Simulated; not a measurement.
Swapping elements in the structure of Fe

The calculation used DFT PBEsol, scalar-relativistic, plane waves, PAW. (420 eV cutoff, 20×20×20 k-mesh, Gaussian smearing of 0.10 eV, collinear spin)

Reference structure (relaxed):

Space group Im-3m (No. 229). a = 2.786 Å, b = 2.786 Å, c = 2.786 Å, α = 90.00°, β = 90.00°, γ = 90.00°
| atom | site | symmetry | x | y | z |
| --- | --- | --- | --- | --- | --- |
| Fe | 2a | m-3m | 0.0000 | 0.0000 | 0.0000 |

Each substitution replaces an element on all its sites; cell and atoms are then relaxed within the symmetry of the start. The crystals needn't be the stable forms of their compositions. Mesh and smearing follow each crystal's size and gap, and collinear spin was kept, from parallel moments, in Fe alone; the others ran without spin polarisation.

Energies of formation count from the elements' standard states in the same functional (gases as molecules, bromine and mercury as crystals, carbon as graphite, phosphorus as black phosphorus), at zero temperature and without zero-point motion.

Spin-orbit coupling is left out, which matters for the bands and energies of heavy elements.

(1) Rank these by volume per atom, smallest first.
A. Sr (Fe→Sr)
B. Fe (the start)
C. Os (Fe→Os)
D. Ru (Fe→Ru)
E. Cu (Fe→Cu)
F. Y (Fe→Y)
G. Pb (Fe→Pb)

(2) Rank them by formation energy in this structure, most negative first. Some lie within 10 meV/atom of each other, which is a tie at this accuracy.
A. Fe (the start)
B. Pb (Fe→Pb)
C. Y (Fe→Y)
D. Cu (Fe→Cu)
E. Os (Fe→Os)
F. Ru (Fe→Ru)
G. Sr (Fe→Sr)

Answers

(1) B (10.81 Å³), E (11.35 Å³), D (13.75 Å³), C (14.35 Å³), G (29.89 Å³), F (31.34 Å³), A (50.54 Å³).

(2) A (-0.001 eV/atom), G (0.003 eV/atom), B (0.037 eV/atom), D (0.042 eV/atom), C (0.129 eV/atom), F (0.669 eV/atom), E (0.929 eV/atom).

Cost: 14 of the runs behind this needed 1.5 to 13 s of wall time each (median 4.6 s), on 1 to 4 threads (processor not recorded). The program was a development build.
